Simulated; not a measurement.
**Mo2N: straining the crystal, equal strain of all cell vectors**

The task here is to estimate one member of a computed series from the others.

Program: an electronic-structure code. Level of theory: DFT r2SCAN, scalar-relativistic, plane waves, PAW. These are calculated values, not measurements.

2 further runs of the same task are left out: 2 set aside as unsound or not needed.

### The starting structure

The structure is trigonal, space group R-3m (No. 166). Conventional cell: a = 2.881 Å, b = 2.881 Å, c = 14.973 Å, α = 90.00°, β = 90.00°, γ = 120.00°. Mo (site symmetry 3m) has 3 N at 2.15 Å as nearest neighbours. N (site symmetry -3m) is surrounded by 6 Mo at 2.15 Å.

As a file:

```
CELL_PARAMETERS angstrom
2.88057 0.00000 0.00000
-1.44029 2.49465 0.00000
0.00000 0.00000 14.97250
ATOMIC_POSITIONS crystal
Mo 0.33333 0.66667 0.90950
Mo 0.00000 0.00000 0.75717
Mo 0.00000 0.00000 0.24283
Mo 0.66667 0.33333 0.09050
Mo 0.66667 0.33333 0.57617
Mo 0.33333 0.66667 0.42383
N 0.00000 0.00000 0.00000
N 0.66667 0.33333 0.33333
N 0.33333 0.66667 0.66667
```

It goes back to an entry of the Materials Project, which need not be the stable form.

The unstrained cell was computed beforehand with the same settings: E(σ→0) = -30962.7592 eV for 9 atoms, gap none (metal).

The first run:

Input file input.yaml:

```yaml
crystal:
  lattice:
    - [2.8229589916, 0.0, 0.0]
    - [-1.4114794958, 2.4447542006, 0.0]
    - [0.0, 0.0, 14.6730518848]
  atoms:
    - { symbol: Mo, position: [0.3333333333, 0.6666666667, 0.9094995543] }
    - { symbol: Mo, position: [0.0, 0.0, 0.7571671123] }
    - { symbol: Mo, position: [0.0, 0.0, 0.2428328877] }
    - { symbol: Mo, position: [0.6666666667, 0.3333333333, 0.0905004457] }
    - { symbol: Mo, position: [0.6666666667, 0.3333333333, 0.576166221] }
    - { symbol: Mo, position: [0.3333333333, 0.6666666667, 0.423833779] }
    - { symbol: "N", position: [0.0, 0.0, 0.0] }
    - { symbol: "N", position: [0.6666666667, 0.3333333333, 0.3333333333] }
    - { symbol: "N", position: [0.3333333333, 0.6666666667, 0.6666666667] }
basis:
  ecutwfc: 500
kpoints:
  mp_grid: { grid: [12, 12, 4] }
hamiltonian:
  xc: r2scan
scf:
  occupations: { method: gaussian, width: 0.1 }
output:
  forces: true
  stress: true
  eigenvalues: true
relax:
  adjacent_minimum: "off"
  f_tol: 0.008
  max_steps: 40
```

On the command line:

```sh
$ dft run input.yaml --threads 1 --pin off --max-ram 2560MiB --backend cpu --events-out ev --progress --plain --runs-dir out
```

Steps of the session up to this table: At -2.0 %; Strain +2.0 %; Strain -4.0 %; Strain +4.0 %; At -6.0 %; At +6.0 %.

One of the session's tables, all rows but one given; the rest of the session is left out.

Lengths are those of the vectors of the cell that was run; stresses in GPa:

```
strain (%)  ΔE (meV/atom)  a (Å)  b (Å)   c (Å)
      -6.0          482.0  2.708  2.708  14.074
      -4.0              ?      ?      ?       ?
      -2.0           46.8  2.823  2.823  14.673
      +0.0            0.0  2.881  2.881  14.973
      +2.0           40.7  2.938  2.938  15.272
      +4.0          152.4  2.996  2.996  15.571
      +6.0          320.5  3.053  3.053  15.871
```

**Question.** Estimate the row for strain (%) = -4.0.

Worked estimate for «ΔE (meV/atom)». A straight line through the neighbours (-6.0, 482.0) and (-2.0, 46.8) gives 482.0 + (46.8 − 482.0) × (-4.0 + 6.0) / (-2.0 + 6.0) = 264.4; a parabola fitted to 3 rows on both sides gives 207.5.

As computed: ΔE (meV/atom): 200.2; a (Å): 2.765; b (Å): 2.765; c (Å): 14.374. In «ΔE (meV/atom)» the line misses by +64.2 and the parabola by +7.3.

ΔE is over the unstrained cell. Stress in GPa, positive in compression, on the Cartesian axes of the input. 

To keep in mind: Spin polarisation is off in the runs that give these values; a magnetic solution could lie lower. Warnings in the runs' records: stress scf threshold loose.

Wall times: r2SCAN single point (9 atoms), 71 s on one thread of AMD EPYC 7R43 (Zen 3); r2SCAN relaxation (6 runs, 9 atoms), 2.6 to 3.1 min each on one thread of Arm Neoverse V2; r2SCAN cell relaxation (3 atoms), 4.1 min on one thread of Intel Xeon Platinum 8259CL (Skylake/Cascade Lake). This isn't a like-for-like benchmark. The hosts were shared with other jobs. The program was a development build.
